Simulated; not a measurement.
# CdI2: energies, forces and stress near the listed structure

Aim: see how energy, forces, stress and gap of CdI2 answer to further strains and shifts, swapped elements, distortions that keep the symmetry. Nothing is relaxed unless a step says so.

Computed with an electronic-structure code (DFT PBE, scalar-relativistic, plane waves, PAW, unless a step's input says otherwise).

1 further run of the same task is left out (set aside as unsound or not needed).

### 1 Starting point

Symmetry: P-3m1, No. 164, trigonal system. The conventional cell has a = 4.244 Å, b = 4.244 Å, c = 6.859 Å, α = 90.00°, β = 90.00°, γ = 120.00°. Cd (site symmetry -3m) has 6 I at 2.99 Å as nearest neighbours. I (site symmetry 3m) has 3 Cd at 2.99 Å as nearest neighbours.

Structure file:

```cif
data_structure
_symmetry_space_group_name_H-M 'P 1'
_symmetry_Int_Tables_number 1
_cell_length_a 4.2440
_cell_length_b 4.2440
_cell_length_c 6.8590
_cell_angle_alpha 90.000
_cell_angle_beta 90.000
_cell_angle_gamma 120.000
_cell_volume 106.99
loop_
_atom_site_label
_atom_site_type_symbol
_atom_site_fract_x
_atom_site_fract_y
_atom_site_fract_z
_atom_site_occupancy
Cd1 Cd 0.00000 0.00000 0.00000 1
I1 I 0.33333 0.66667 0.24920 1
I2 I 0.66667 0.33333 0.75080 1
```

The structure comes from the Crystallography Open Database.

### 2 A change within the space group

What differs from the listed cell: strain xx, yy, zz, yz, xz, xy = -4.3, -4.3, -1.3, +0.0, +0.0, +0.0 %; atoms moved by 0.10 Å root mean square, at most 0.12 Å.

Input file input.yaml:

```yaml
crystal:
  lattice:
    - [4.0613799285, 0.0, 0.0]
    - [-2.0306899642, 3.5172581924, 0.0]
    - [0.0, 0.0, 6.76962723]
  atoms:
    - { symbol: Cd, position: [0.0, 0.0, 0.0] }
    - { symbol: I, position: [0.3333333333, 0.6666666667, 0.2670560267] }
    - { symbol: I, position: [0.6666666667, 0.3333333333, 0.7329439733] }
basis:
  ecutwfc: 420
kpoints:
  mp_grid: { grid: [9, 9, 4] }
hamiltonian:
  xc: pbe
scf:
  occupations: { method: gaussian, width: 0.02 }
output:
  forces: true
  stress: true
  eigenvalues: true
```

Started as:

```console
$ dft run input.yaml --threads 1 --pin off --max-ram 1331MiB --backend cpu --events-out ev --progress --plain --runs-dir out
```

What it wrote, cut to the lines that bear on the results:

```text
Warning: RAYON_NUM_THREADS=1 ignored (pool sized by the plan → 1); use --threads N
[...]
Pseudopotentials: kind: paw
Pseudopotential: Cd, paw, valence charge 20, recommended cutoff 420 eV (normal), Cd.paw
Pseudopotential: I, paw, valence charge 17, recommended cutoff 420 eV (normal), I.paw
Functional definition: PBE
[...]
Crystal: 3 atoms, lattice volume = 96.704 Å³
Basis set: ecut = 420 eV, 1883 PW (Γ), exchange–correlation on 60×60×96 points (8 copies of the dense FFT grid, shifted against one another)
Bands: 33, of which v1, the nominal top of the filled ones, is band 27 counted from 1 (26 counted from 0)
Symmetry: 12 space group operations
Space group: P-3m1 (ITA 164), of the structure as read, at distance tolerance 4.6e-5 Å
k-points: 43 of 324
[...]
SCF iter   1: F=—  HF=-23281.794537 eV  |F-HF|=—  |Δ(HF+E_count)|=         —  Δρ=6.55e-4  dr2=6.75e-4  ethr=1.77e-3  ⟨swp⟩=8.0  Hψ=6628  notcnv=0
[...]
SCF iter   7: F=-23281.794848 eV  HF=-23281.794848 eV  |F-HF|=2.46e-8  |Δ(HF+E_count)|=   6.25e-8  Δρ=4.29e-6  dr2=4.08e-8  ethr=1.85e-10  ⟨swp⟩=7.6  Hψ=5559  notcnv=0
[...]
SCF converged after 7 iterations
Free energy (F): -23281.794848 eV
[...]
E sigma→0 (E₀):  -23281.794848 eV
Fermi energy:    8.926803 eV
[...]
--- Forces (eV/Å), atoms counted from 1 ---
  atom   1  Cd     0.00000000     0.00000000     0.00000000
  atom   2  I      0.00000000     0.00000000    -0.11711867
  atom   3  I     -0.00000000     0.00000000     0.11711867
[...]
--- Stress (GPa, compression-positive) ---
        4.812692       0.000000       0.000000
        0.000000       4.812692       0.000000
        0.000000      -0.000000       2.750940
  P = ⅓ Tr σ = 4.1254 GPa (41.254 kbar)
--- Band table (eV; the first three rows and the last of 43) ---
[...]
```

It took 12 s on 1 thread of an x86-64 CPU, shared host; peak memory 0.44 GiB.

### 3 A change within the space group

Against the listed cell: strain xx, yy, zz, yz, xz, xy = +5.9, +5.9, +2.9, +0.0, +0.0, +0.0 %; atoms moved by 0.15 Å root mean square, at most 0.18 Å.

Input file input.yaml:

```yaml
crystal:
  lattice:
    - [4.4947771283, 0.0, 0.0]
    - [-2.2473885641, 3.8925911774, 0.0]
    - [0.0, 0.0, 7.05852831]
  atoms:
    - { symbol: Cd, position: [0.0, 0.0, 0.0] }
    - { symbol: I, position: [0.3333333333, 0.6666666667, 0.2759840401] }
    - { symbol: I, position: [0.6666666667, 0.3333333333, 0.7240159599] }
basis:
  ecutwfc: 420
kpoints:
  mp_grid: { grid: [9, 9, 4] }
hamiltonian:
  xc: pbe
scf:
  occupations: { method: gaussian, width: 0.02 }
output:
  forces: true
  stress: true
  eigenvalues: true
```

Started as:

```console
$ dft run input.yaml --threads 1 --pin off --max-ram 1331MiB --backend cpu --events-out ev --progress --plain --runs-dir out
```

What it wrote, cut to the lines that bear on the results:

```text
Warning: RAYON_NUM_THREADS=1 ignored (pool sized by the plan → 1); use --threads N
[...]
[... 4 set-up lines as earlier in the session ...]
[...]
Crystal: 3 atoms, lattice volume = 123.498 Å³
Basis set: ecut = 420 eV, 2417 PW (Γ), exchange–correlation on 64×64×96 points (8 copies of the dense FFT grid, shifted against one another)
Bands: 33, of which v1, the nominal top of the filled ones, is band 27 counted from 1 (26 counted from 0)
[... 1 set-up line as earlier in the session ...]
Space group: P-3m1 (ITA 164), of the structure as read, at distance tolerance 5.0e-5 Å
k-points: 43 of 324
[...]
SCF iter   1: F=—  HF=-23281.653798 eV  |F-HF|=—  |Δ(HF+E_count)|=         —  Δρ=6.10e-4  dr2=1.19e-3  ethr=1.77e-3  ⟨swp⟩=8.0  Hψ=6510  notcnv=0
[...]
SCF iter   7: F=-23281.654150 eV  HF=-23281.654150 eV  |F-HF|=3.50e-8  |Δ(HF+E_count)|=   3.03e-7  Δρ=3.32e-6  dr2=1.67e-8  ethr=1.85e-10  ⟨swp⟩=8.7  Hψ=5793  notcnv=0
[...]
SCF converged after 7 iterations
Free energy (F): -23281.654150 eV
[...]
E sigma→0 (E₀):  -23281.654150 eV
Fermi energy:    5.305554 eV
[...]
--- Forces (eV/Å), atoms counted from 1 ---
  atom   1  Cd     0.00000000     0.00000000     0.00000000
  atom   2  I      0.00000000     0.00000000    -1.05617409
  atom   3  I     -0.00000000    -0.00000000     1.05617409
[...]
--- Stress (GPa, compression-positive) ---
       -2.992064      -0.000000       0.000000
       -0.000000      -2.992064       0.000000
        0.000000       0.000000      -4.007752
  P = ⅓ Tr σ = -3.3306 GPa (-33.306 kbar)
--- Band table (eV; the first three rows and the last of 43) ---
[...]
```

Wall time 13 s (1 thread of an x86-64 CPU, shared host); peak memory 0.47 GiB.

### 4 Substitution of an element, cell strained: Cd → Mg, first probe

Against the listed cell: Mg takes all sites of Cd, and lengths are scaled by 0.996 as a first guess of the size; strain xx, yy, zz, yz, xz, xy = +4.2, +4.2, +1.2, +0.0, +0.0, +0.0 %; atoms moved by 0.15 Å root mean square, at most 0.18 Å.

Input file input.yaml:

```yaml
crystal:
  lattice:
    - [4.4041451774, 0.0, 0.0]
    - [-2.2020725887, 3.8141016055, 0.0]
    - [0.0, 0.0, 6.912929879]
  atoms:
    - { symbol: Mg, position: [0.0, 0.0, 0.0] }
    - { symbol: I, position: [0.3333333333, 0.6666666667, 0.2759840401] }
    - { symbol: I, position: [0.6666666667, 0.3333333333, 0.7240159599] }
basis:
  ecutwfc: 420
kpoints:
  mp_grid: { grid: [6, 6, 4] }
hamiltonian:
  xc: pbe
scf:
  occupations: { method: gaussian, width: 0.1 }
output:
  forces: true
  stress: true
  eigenvalues: true
```

Started as:

```console
$ dft run input.yaml --threads 1 --pin off --max-ram 1331MiB --backend cpu --events-out ev --progress --plain --runs-dir out
```

What it wrote, cut to the lines that bear on the results:

```text
[...]
SCF converged after 6 iterations
Free energy (F): -16952.339429 eV
[...]
E sigma→0 (E₀):  -16952.339429 eV
Fermi energy:    5.012408 eV
[...]
--- Forces (eV/Å), atoms counted from 1 ---
  atom   1  Mg    -0.00000000     0.00000000     0.00000000
  atom   2  I     -0.00000000     0.00000000    -1.22504939
  atom   3  I      0.00000000    -0.00000000     1.22504939
[...]
--- Stress (GPa, compression-positive) ---
       -3.251343       0.000000      -0.000000
        0.000000      -3.251343       0.000000
       -0.000000       0.000000      -4.140794
  P = ⅓ Tr σ = -3.5478 GPa (-35.478 kbar)
--- Band table (eV; the first three rows and the last of 24) ---
  k-point 0: bands = ["-72.2795", "-39.8344", "-39.8343", "-39.8328", "-39.8328", "-39.8321", "-39.8321", "-39.8263", "-39.8263", "-39.8262", "-39.8262", "-39.0343", "-39.0343", "-39.0268", "-7.8494", "-7.2873", "0.5633", "3.2753", "3.2753", "3.6442", "3.6442", "3.7367", "6.2881", [...]
[...]
```

It took 6.3 s on 1 thread of an x86-64 CPU, shared host; peak memory 0.39 GiB.

### 5 One element swapped, cell strained: Cd → Mg

Edit input.yaml of step 4 so:

```diff
@@ -16,3 +16,3 @@
 scf:
-  occupations: { method: gaussian, width: 0.1 }
+  occupations: { method: gaussian, width: 0.02 }
 output:
```

Started as:

```console
$ dft run input.yaml --threads 1 --pin off --max-ram 1331MiB --backend cpu --events-out ev --progress --plain --runs-dir out
```

What it wrote, cut to the lines that bear on the results:

```text
Warning: RAYON_NUM_THREADS=1 ignored (pool sized by the plan → 1); use --threads N
[...]
[... 1 set-up line as earlier in the session ...]
Pseudopotential: Mg, paw, valence charge 10, recommended cutoff 420 eV (normal), Mg.paw
[... 2 set-up lines as earlier in the session ...]
[...]
Crystal: 3 atoms, lattice volume = 116.122 Å³
Basis set: ecut = 420 eV, 2297 PW (Γ), exchange–correlation on 60×60×96 points (8 copies of the dense FFT grid, shifted against one another)
Bands: 27, of which v1, the nominal top of the filled ones, is band 22 counted from 1 (21 counted from 0)
[... 1 set-up line as earlier in the session ...]
Space group: P-3m1 (ITA 164), of the structure as read, at distance tolerance 4.9e-5 Å
k-points: 24 of 144
[...]
SCF iter   1: F=—  HF=-16952.340186 eV  |F-HF|=—  |Δ(HF+E_count)|=         —  Δρ=7.17e-4  dr2=2.10e-3  ethr=1.77e-3  ⟨swp⟩=8.6  Hψ=3350  notcnv=0
[...]
SCF iter   6: F=-16952.339429 eV  HF=-16952.339429 eV  |F-HF|=1.62e-7  |Δ(HF+E_count)|=   2.30e-6  Δρ=7.09e-6  dr2=8.55e-8  ethr=2.27e-10  ⟨swp⟩=5.6  Hψ=3049  notcnv=0
[...]
SCF converged after 6 iterations
Free energy (F): -16952.339429 eV
[...]
E sigma→0 (E₀):  -16952.339429 eV
Fermi energy:    5.012408 eV
[...]
--- Forces (eV/Å), atoms counted from 1 ---
  atom   1  Mg    -0.00000000    -0.00000000     0.00000000
  atom   2  I     -0.00000000     0.00000000    -1.22504947
  atom   3  I      0.00000000    -0.00000000     1.22504947
[...]
--- Stress (GPa, compression-positive) ---
       -3.251342       0.000000      -0.000000
        0.000000      -3.251342       0.000000
       -0.000000       0.000000      -4.140793
  P = ⅓ Tr σ = -3.5478 GPa (-35.478 kbar)
--- Band table (eV; the first three rows and the last of 24) ---
  k-point 0: bands = ["-72.2795", "-39.8344", "-39.8343", "-39.8328", "-39.8328", "-39.8321", "-39.8321", "-39.8263", "-39.8263", "-39.8262", "-39.8262", "-39.0343", "-39.0343", "-39.0268", "-7.8494", "-7.2873", "0.5633", "3.2753", "3.2753", "3.6442", "3.6442", "3.7367", "6.2881", [...]
[...]
```

Wall time 5.8 s (1 thread of an x86-64 CPU, shared host); peak memory 0.39 GiB.

### 6 A change within the space group

Against the listed cell: strain xx, yy, zz, yz, xz, xy = +0.0, +0.0, -1.5, +0.0, +0.0, +0.0 %; atoms moved by 0.15 Å root mean square, at most 0.18 Å.

Input file input.yaml:

```yaml
crystal:
  lattice:
    - [4.2437870147, 0.0, 0.0]
    - [-2.1218935073, 3.6752273629, 0.0]
    - [0.0, 0.0, 6.75577205]
  atoms:
    - { symbol: Cd, position: [0.0, 0.0, 0.0] }
    - { symbol: I, position: [0.3333333333, 0.6666666667, 0.2759840401] }
    - { symbol: I, position: [0.6666666667, 0.3333333333, 0.7240159599] }
basis:
  ecutwfc: 420
kpoints:
  mp_grid: { grid: [9, 9, 4] }
hamiltonian:
  xc: pbe
scf:
  occupations: { method: gaussian, width: 0.02 }
output:
  forces: true
  stress: true
  eigenvalues: true
```

Started as:

```console
$ dft run input.yaml --threads 1 --pin off --max-ram 1331MiB --backend cpu --events-out ev --progress --plain --runs-dir out
```

What it wrote, cut to the lines that bear on the results:

```text
Warning: RAYON_NUM_THREADS=1 ignored (pool sized by the plan → 1); use --threads N
[...]
[... 4 set-up lines as earlier in the session ...]
[...]
Crystal: 3 atoms, lattice volume = 105.369 Å³
Basis set: ecut = 420 eV, 2045 PW (Γ), exchange–correlation on 60×60×96 points (8 copies of the dense FFT grid, shifted against one another)
Bands: 33, of which v1, the nominal top of the filled ones, is band 27 counted from 1 (26 counted from 0)
[... 1 set-up line as earlier in the session ...]
Space group: P-3m1 (ITA 164), of the structure as read, at distance tolerance 4.7e-5 Å
k-points: 43 of 324
[...]
SCF iter   1: F=—  HF=-23281.870255 eV  |F-HF|=—  |Δ(HF+E_count)|=         —  Δρ=6.67e-4  dr2=8.16e-4  ethr=1.77e-3  ⟨swp⟩=7.8  Hψ=6524  notcnv=0
[...]
SCF iter   7: F=-23281.870538 eV  HF=-23281.870538 eV  |F-HF|=1.35e-8  |Δ(HF+E_count)|=   9.54e-8  Δρ=3.56e-6  dr2=1.61e-8  ethr=1.85e-10  ⟨swp⟩=7.9  Hψ=5587  notcnv=0
[...]
SCF converged after 7 iterations
Free energy (F): -23281.870538 eV
[...]
E sigma→0 (E₀):  -23281.870538 eV
Fermi energy:    7.542751 eV
[...]
--- Forces (eV/Å), atoms counted from 1 ---
  atom   1  Cd    -0.00000000    -0.00000000     0.00000000
  atom   2  I     -0.00000000    -0.00000000    -0.73790924
  atom   3  I      0.00000000     0.00000000     0.73790924
[...]
--- Stress (GPa, compression-positive) ---
        0.363579      -0.000000       0.000000
        0.000000       0.363579       0.000000
        0.000000       0.000000      -0.857242
  P = ⅓ Tr σ = -0.0434 GPa (-0.434 kbar)
--- Band table (eV; the first three rows and the last of 43) ---
[...]
```

Wall time 12 s (1 thread of an x86-64 CPU, shared host); peak memory 0.45 GiB.

### 7 A distortion of lower symmetry

What differs from the listed cell: strain xx, yy, zz, yz, xz, xy = -2.7, -3.2, -1.4, +0.3, +0.0, +0.0 %; atoms moved by 0.06 Å root mean square, at most 0.08 Å.

Input file input.yaml:

```yaml
crystal:
  lattice:
    - [4.1312361556, 0.0, 0.0]
    - [-2.0656180777, 3.5587535841, 0.0126066602]
    - [0.0, 0.02352637, 6.76194515]
  atoms:
    - { symbol: Cd, position: [-0.0087636141, -0.0175272282, 0.0064789387] }
    - { symbol: I, position: [0.3399247413, 0.6798494827, 0.2493567254] }
    - { symbol: I, position: [0.6688388728, 0.3376777455, 0.744164336] }
basis:
  ecutwfc: 420
kpoints:
  mp_grid: { grid: [9, 9, 4] }
hamiltonian:
  xc: pbe
scf:
  occupations: { method: gaussian, width: 0.02 }
output:
  forces: true
  stress: true
  eigenvalues: true
```

Started as:

```console
$ dft run input.yaml --threads 1 --pin off --max-ram 1331MiB --backend cpu --events-out ev --progress --plain --runs-dir out
```

What it wrote, cut to the lines that bear on the results:

```text
Warning: RAYON_NUM_THREADS=1 ignored (pool sized by the plan → 1); use --threads N
[...]
[... 4 set-up lines as earlier in the session ...]
[...]
Crystal: 3 atoms, lattice volume = 99.413 Å³
Basis set: ecut = 420 eV, 1951 PW (Γ), exchange–correlation on 60×60×96 points (8 copies of the dense FFT grid, shifted against one another)
Bands: 33, of which v1, the nominal top of the filled ones, is band 27 counted from 1 (26 counted from 0)
Symmetry: 2 space group operations
Space group: Cm (ITA 8), of the structure as read, at distance tolerance 4.6e-5 Å
k-points: 95 of 324 (time reversal used)
[...]
SCF iter   1: F=—  HF=-23281.820784 eV  |F-HF|=—  |Δ(HF+E_count)|=         —  Δρ=6.23e-4  dr2=3.64e-4  ethr=1.77e-3  ⟨swp⟩=8.1  Hψ=14870  notcnv=0  defer=6
[...]
SCF iter   7: F=-23281.821166 eV  HF=-23281.821166 eV  |F-HF|=5.18e-8  |Δ(HF+E_count)|=   7.26e-8  Δρ=5.39e-6  dr2=7.70e-8  ethr=1.85e-10  ⟨swp⟩=7.6  Hψ=12457  notcnv=0
[...]
SCF converged after 7 iterations
Free energy (F): -23281.821166 eV
[...]
E sigma→0 (E₀):  -23281.821166 eV
Fermi energy:    8.554411 eV
[...]
--- Forces (eV/Å), atoms counted from 1 ---
  atom   1  Cd     0.00000000     0.27406502    -0.43563318
  atom   2  I     -0.00000000    -0.19676673     0.65348957
  atom   3  I     -0.00000000    -0.07726443    -0.21790951
[...]
--- Stress (GPa, compression-positive) ---
        5.188411      -0.000000      -0.000000
       -0.000000       4.900180      -0.254900
       -0.000000      -0.254900       4.348251
  P = ⅓ Tr σ = 4.8123 GPa (48.123 kbar)
--- Band table (eV; the first three rows and the last of 95) ---
[...]
```

Run time: 38 s. Hardware: 1 thread of an x86-64 CPU, shared host; peak memory 0.51 GiB.

### 8 A change within the space group

What differs from the listed cell: strain xx, yy, zz, yz, xz, xy = +2.1, +2.1, +5.1, +0.0, +0.0, +0.0 %; atoms moved by 0.06 Å root mean square, at most 0.07 Å.

Input file input.yaml:

```yaml
crystal:
  lattice:
    - [4.3312558386, 0.0, 0.0]
    - [-2.1656279192, 3.7509775864, 0.0]
    - [0.0, 0.0, 7.20579104]
  atoms:
    - { symbol: Cd, position: [0.0, 0.0, 0.0] }
    - { symbol: I, position: [0.3333333333, 0.6666666667, 0.259913616] }
    - { symbol: I, position: [0.6666666667, 0.3333333333, 0.740086384] }
basis:
  ecutwfc: 420
kpoints:
  mp_grid: { grid: [9, 9, 4] }
hamiltonian:
  xc: pbe
scf:
  occupations: { method: gaussian, width: 0.02 }
output:
  forces: true
  stress: true
  eigenvalues: true
```

Started as:

```console
$ dft run input.yaml --threads 1 --pin off --max-ram 1331MiB --backend cpu --events-out ev --progress --plain --runs-dir out
```

What it wrote, cut to the lines that bear on the results:

```text
Warning: RAYON_NUM_THREADS=1 ignored (pool sized by the plan → 1); use --threads N
[...]
[... 4 set-up lines as earlier in the session ...]
[...]
Crystal: 3 atoms, lattice volume = 117.068 Å³
Basis set: ecut = 420 eV, 2287 PW (Γ), exchange–correlation on 60×60×100 points (8 copies of the dense FFT grid, shifted against one another)
Bands: 33, of which v1, the nominal top of the filled ones, is band 27 counted from 1 (26 counted from 0)
[... 2 set-up lines as earlier in the session ...]
k-points: 43 of 324
[...]
SCF iter   1: F=—  HF=-23281.926947 eV  |F-HF|=—  |Δ(HF+E_count)|=         —  Δρ=6.35e-4  dr2=1.29e-3  ethr=1.77e-3  ⟨swp⟩=8.1  Hψ=6628  notcnv=0  defer=2
[...]
SCF iter   7: F=-23281.927109 eV  HF=-23281.927109 eV  |F-HF|=1.67e-8  |Δ(HF+E_count)|=   3.21e-7  Δρ=3.76e-6  dr2=1.50e-8  ethr=1.85e-10  ⟨swp⟩=8.3  Hψ=5715  notcnv=0
[...]
SCF converged after 7 iterations
Free energy (F): -23281.927109 eV
[...]
E sigma→0 (E₀):  -23281.927109 eV
Fermi energy:    6.142301 eV
[...]
--- Forces (eV/Å), atoms counted from 1 ---
  atom   1  Cd     0.00000000     0.00000000     0.00000000
  atom   2  I      0.00000000     0.00000000    -0.67626091
  atom   3  I     -0.00000000    -0.00000000     0.67626091
[...]
--- Stress (GPa, compression-positive) ---
       -1.250824       0.000000       0.000000
        0.000000      -1.250824       0.000000
        0.000000       0.000000      -2.592081
  P = ⅓ Tr σ = -1.6979 GPa (-16.979 kbar)
--- Band table (eV; the first three rows and the last of 43) ---
[...]
```

Run time: 15 s. Hardware: 1 thread of an x86-64 CPU, shared host; peak memory 0.46 GiB.

### 9 Summary of results

```
step                                         case  energy (meV/atom)  pressure (GPa)  largest force (eV/Å)  gap on the mesh (eV)
   2              a change within the space group               +0.0             4.1                  0.12                  2.05
   3              a change within the space group              +46.9            -3.3                  1.06                  1.54
   5  one element swapped, cell strained: Cd → Mg                n/a            -3.5                  1.23                  2.55
   6              a change within the space group              -25.2             0.0                  0.74                  1.95
   7               a distortion of lower symmetry               -8.8             4.8                  0.68                  2.31
   8              a change within the space group              -44.1            -1.7                  0.68                  1.99
```

Energies are counted from step 2, with the smearing taken to zero. Other atoms or functionals have another zero of energy (n/a). 

What this shows: Among the distorted cells of the listed formula and level the largest force, 1.06 eV/Å, comes in step 3, shared by 2 atoms. Among the distorted cells of the listed formula and level the gap runs from 1.54 eV to 2.31 eV. These runs have no spin-orbit coupling; with I it would split and shift bands.

These are semilocal Kohn-Sham gaps, which aren't the measured quantity. Such gaps usually fall short of the measured ones; spin-orbit coupling, left out here, narrows gaps with I, so the two errors partly cancel.
